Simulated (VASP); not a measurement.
The system is CaZn2Sb2.

```
Sb Zn Ca
1.0
     4.44100    0.00000    0.00000
    -2.22050    3.84602    0.00000
     0.00000    0.00000    7.46400
Sb Zn Ca
2 2 1
Cartesian
  2.2205 1.2820 5.5450
  0.0000 2.5640 1.9190
  2.2205 1.2820 2.7565
  0.0000 2.5640 4.7075
  0.0000 0.0000 0.0000
```

- Program: VASP 6.6.1
- Task: relaxation of cell and atoms
- Functional: LDA
- Potentials or basis: VASP PAW LDA potentials, release 64 (Sb, Zn, Ca_sv)
- Cutoff: 600 eV
- k mesh: 5 × 5 × 3
- Occupations: fermi-dirac, width 0.05 eV
- Spin: no spin polarisation

At the start: pressure -3.0 GPa; volume 25.50 Å³/atom.

**Question.** How do energy, volume and symmetry change on relaxing?

**Answer.** Over 19 steps the energy falls by 17.2 meV/atom and the volume is 23.95 Å³/atom (-6.1 %); space group P-3m1 (No. 164, to 0.05 Å).

The path:
| step | energy change (eV) | largest force (eV/Å) | pressure (GPa) | volume (Å³) |
| --- | --- | --- | --- | --- |
| 1 | 0.0000 | 0.1596 | -3.04 | 127.49 |
| 2 | -0.0746 | 0.1678 | 0.74 | 118.77 |
| 3 | -0.0776 | 0.1074 | 0.06 | 120.11 |
| 4 | -0.0810 | 0.0887 | 0.03 | 120.05 |
| 5 | -0.0837 | 0.0849 | -0.02 | 119.90 |
| 6 | -0.0850 | 0.0471 | -0.04 | 119.80 |
| 7 | -0.0851 | 0.0367 | -0.05 | 119.75 |
| 8 | -0.0854 | 0.0227 | 0.06 | 119.55 |
| 9 | -0.0854 | 0.0193 | 0.12 | 119.45 |
| 10 | -0.0856 | 0.0146 | 0.08 | 119.56 |
| 11 | -0.0858 | 0.0032 | -0.04 | 119.84 |
| 12 | -0.0858 | 0.0046 | -0.04 | 119.82 |
| 13 | -0.0858 | 0.0057 | -0.01 | 119.79 |
| 14 | -0.0858 | 0.0039 | 0.00 | 119.81 |
| 15 | -0.0858 | 0.0052 | -0.01 | 119.80 |
| 16 | -0.0858 | 0.0057 | -0.02 | 119.80 |
| 17 | -0.0858 | 0.0070 | 0.00 | 119.78 |
| 18 | -0.0858 | 0.0069 | -0.01 | 119.79 |
| 19 | -0.0858 | 0.0048 | 0.00 | 119.76 |

Final structure:
```yaml
crystal:
  lattice:
    - [4.39165, 0.00000, 0.00000]
    - [-2.19582, 3.80328, 0.00000]
    - [0.00000, 0.00000, 7.17009]
  atoms:
    - { symbol: Sb, position: [0.66667, 0.33333, 0.74433] }
    - { symbol: Sb, position: [0.33333, 0.66667, 0.25567] }
    - { symbol: Zn, position: [0.66667, 0.33333, 0.36492] }
    - { symbol: Zn, position: [0.33333, 0.66667, 0.63508] }
    - { symbol: Ca, position: [0.00000, 0.00000, 0.00000] }
```

The LDA cell relaxation behind this (5 atoms in its input) took 15 min of wall time on one MPI rank of Intel Xeon Platinum 8375C (Ice Lake). Launch command: `mpirun -np 1 vasp_std > vasp.out`. The host was shared with other jobs, which can slow a run.
